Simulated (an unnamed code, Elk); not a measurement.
## Spin–orbit splittings in CdS

```
Cd S
1.0
     0.00000    2.91000    2.91000
     2.91000    0.00000    2.91000
     2.91000    2.91000    0.00000
Cd S
1 1
Direct
  0.00000 0.00000 0.00000
  0.75000 0.75000 0.75000
```

Atoms are numbered in the order listed.

The cell is COD entry 1011260, as deposited and not checked against the literature; nothing was relaxed. It is an old determination, and later ones may differ.

Levels of theory: DFT, PBE, all-electron APW+lo, Dirac cores, scalar-relativistic bands (Elk 11.2.3 with local patches); DFT, PBE, all-electron APW+lo, Dirac cores, scalar-relativistic bands with second-variational spin-orbit coupling (Elk 11.2.3 with local patches).

Sampling and basis: a Γ-centred 8×8×8 k mesh, Fermi–Dirac smearing of 0.0272 eV, R·Kmax = 8 on the mean sphere radius, lmax = 10, no spin polarisation; Elk's stock basis has no local orbital for empty d or f shells, so empty levels can lie too high; the unnamed code's LAPW agrees with Elk's plain run of this crystal within 0.15 eV in the gap (where the two part, Elk's levels and gaps are left out).

Levels between -8 and 5 eV, each run counted from its own valence-band top. Scalar levels are listed once for both spins; with the coupling every spinor state is counted. Levels near the edges of the range can cross them.

(1) At Γ (0.000, 0.000, 0.000) the scalar-relativistic levels are -7.75 (×3), -7.26 (×2), 0.00 (×3), 1.15. What are they with spin–orbit coupling?

(2) At K (-0.375, 0.000, 0.375) the scalar-relativistic levels are -7.55, -7.45, -7.35, -7.22, -6.67, -3.97, -2.56, -1.55, 4.24. What are they with spin–orbit coupling?

(3) At W (-0.500, -0.250, 0.250) the scalar-relativistic levels are -7.52, -7.49, -7.30, -7.26, -6.62, -3.93, -2.29, -2.21. What are they with spin–orbit coupling?

(4) Without the coupling the gap is 1.15 eV, direct at Γ. And with it?

Results:

(1) -7.54 (×2), -7.15 (×4), -0.04 (×2), 0.00 (×4), 1.13 (×2).

(2) -7.90, -7.79, -7.78, -7.45, -7.28, -7.24, -7.11, -7.03, -6.66, -6.51, -4.00, -3.96, -2.60, -2.55, -1.57, -1.55, 4.22, 4.23.

(3) -7.84 (×2), -7.78, -7.44, -7.29, -7.20, -7.09, -7.05, -6.62, -6.47, -3.96, -3.93, -2.35, -2.27, -2.23, -2.20.

(4) 1.13 eV, direct at Γ.

Wall time with 2 atoms in the input: unnamed code, 21 s on one thread of Arm Neoverse V2. Time covers all that its run computed. Some hosts were shared, and the unnamed code was a development build.
